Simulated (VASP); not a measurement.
# B2O3 (Cmc2_1) in VASP: a series of runs, part 2 of 2

VASP 6.6.1.

## (3) Dielectric tensor, PBE

Contents of INCAR:

```
PREC = Accurate ; ENCUT = 400
EDIFF = 1E-8 ; ISMEAR = 0
SIGMA = 0.01 ; LREAL = False
LASPH = True ; NELM = 100
ALGO = Normal ; ISIF = 2
LWAVE = False ; LCHARG = False
GGA = PE ; LEPSILON = True
```

Contents of KPOINTS:

```
regular mesh
0
Gamma
  2 2 2
```

Contents of POSCAR:

```
B2O3
1.0
    3.9086529575     -2.3092248122      0.0000000000
    3.9086529575      2.3092248122      0.0000000000
    0.0000000000      0.0000000000      4.1334285000
O B
6 4
Direct
    0.3394769800      0.0788778100      0.4184136500
    0.6605230200      0.9211221900      0.9184136500
    0.0788778100      0.3394769800      0.9184136500
    0.9211221900      0.6605230200      0.4184136500
    0.2451189300      0.7548810700      0.0001856300
    0.7548810700      0.2451189300      0.5001856300
    0.6755512700      0.9944400700      0.5677945300
    0.3244487300      0.0055599300      0.0677945300
    0.9944400700      0.6755512700      0.0677945300
    0.0055599300      0.3244487300      0.5677945300
```

Potentials or basis: VASP PAW PBE potentials, release 64 (O, B).

On the command line:

```sh
> cat potpaw_PBE.64/O/POTCAR potpaw_PBE.64/B/POTCAR > POTCAR
> mpirun -np 1 vasp_std > vasp.out
```

OUTCAR:

```text
PREC = Accurate
   ENCUT = 400
   EDIFF = 1E-8
   ISMEAR = 0
   LREAL = False
   LASPH = True
   NELM = 100
   ISIF = 2
   GGA = PE
   LEPSILON = True

 Found      6 irreducible k-points:

 Following reciprocal coordinates:
            Coordinates               Weight
  0.000000  0.000000  0.000000      1.000000
  0.500000 -0.000000  0.000000      2.000000
  0.500000  0.500000  0.000000      1.000000
  0.000000  0.000000  0.500000      1.000000
  0.500000 -0.000000  0.500000      2.000000
  0.500000  0.500000  0.500000      1.000000
   k-points           NKPTS =      6   k-points in BZ     NKDIM =      6   number of bands    NBANDS=     30
   number of dos      NEDOS =    301   number of ions     NIONS =     10
   total plane-waves  NPLWV =  25200
   dimension x,y,z NGX =    30 NGY =   30 NGZ =   28
   dimension x,y,z NGXF=    60 NGYF=   60 NGZF=   56
   ions per type =               6   4
   NGX,Y,Z   is equivalent  to a cutoff of  10.99, 10.99, 11.26 a.u.
   NGXF,Y,Z  is equivalent  to a cutoff of  21.97, 21.97, 22.52 a.u.
 SYSTEM =  unknown system
   PREC   = accura    normal or accurate (medium, high low for compatibility)
[... 354 lines left out ...]
          XX          YY          ZZ          XY          YZ          ZX
  --------------------------------------------------------------------------------
  x     0.00000     0.00000     0.00000     0.00000     0.00000     0.33661
  y     0.00000     0.00000     0.00000     0.00000     0.53914     0.00000
  z     0.21672     0.50772    -0.73722     0.00000     0.00000     0.00000

 BORN EFFECTIVE CHARGES (including local field effects) (in |e|, cummulative output)
 ---------------------------------------------------------------------------------
 ion    1
    1    -1.39863     0.51083    -0.38200
    2     0.53304    -1.87904    -0.09905
    3    -0.24560    -0.16303    -1.93183
 ion    2
    1    -1.39863     0.51083     0.38200
    2     0.53304    -1.87904     0.09905
    3     0.24560     0.16303    -1.93183
 ion    3
    1    -1.39863    -0.51083    -0.38200
    2    -0.53304    -1.87904     0.09905
    3    -0.24560     0.16303    -1.93183
 ion    4
    1    -1.39863    -0.51083     0.38200
    2    -0.53304    -1.87904    -0.09905
    3     0.24560    -0.16303    -1.93183
 ion    5
[... 8 lines left out ...]
    1     2.88902     0.18868    -0.10878
    2    -0.14173     2.43447    -0.05134
    3     0.06223    -0.01721     2.47563
 ion    8
    1     2.88902     0.18868     0.10878
    2    -0.14173     2.43447     0.05134
    3    -0.06223     0.01721     2.47563
 ion    9
    1     2.88902    -0.18868    -0.10878
    2     0.14173     2.43447     0.05134
    3     0.06223     0.01721     2.47563
 ion   10
    1     2.88902    -0.18868     0.10878
    2     0.14173     2.43447    -0.05134
    3    -0.06223    -0.01721     2.47563
```

stdout:

```text
POSCAR found type information on POSCAR O B
 POSCAR found :  2 types and      10 ions
 scaLAPACK will be used
 LDA part: xc-table for (Slater+PW92), standard interpolation
 POSCAR, INCAR and KPOINTS ok, starting setup
 FFT: planning ... GRIDC
 FFT: planning ... GRID_SOFT
 FFT: planning ... GRID
 WAVECAR not read
 entering main loop
 Linear response reoptimize wavefunctions to high precision
 Linear response G [H, r] |phi>, progress :
  Direction:   1
 Linear response G [H, r] |phi>, progress :
  Direction:   2
 Linear response G [H, r] |phi>, progress :
  Direction:   3
 Linear response to external field (no local field effect), progress :
  Direction:   1
 dielectric tensor                  component  1 :     3.150     0.077    -0.000
 Linear response to external field (no local field effect), progress :
  Direction:   2
 dielectric tensor                  component  2 :     0.077     3.084    -0.000
 Linear response to external field (no local field effect), progress :
  Direction:   3
 dielectric tensor                  component  3 :    -0.000     0.000     3.057
 Linear response to external field, progress :
  Direction:   1
 dielectric tensor                  component  1 :     3.084     0.077    -0.000
 Linear response to external field, progress :
  Direction:   2
 dielectric tensor                  component  2 :     0.076     2.983    -0.000
 Linear response to external field, progress :
  Direction:   3
 dielectric tensor                  component  3 :     0.000     0.000     2.990
 Born effective charges drift removed
```

It took 1.8 min on 1 thread of Intel Xeon Platinum 8259CL at 2.50GHz (Skylake/Cascade Lake), shared host; peak memory 0.17 GiB.

The run converged, but some of its settings lie outside the range that counts as converged, so its numbers aren't taken as properties of the crystal.

Results:

```
Band gap on the k mesh                  : 8.68 eV, indirect (least direct gap 8.91 eV)
Electronic dielectric tensor (diagonal) : 3.08, 2.98, 2.99
Born charges (mean of the diagonal)     : O -1.74, -1.73; B +2.60 e
```

Caveat: the k mesh is coarse (spacing up to 0.79 Å⁻¹), so the values aren't converged.
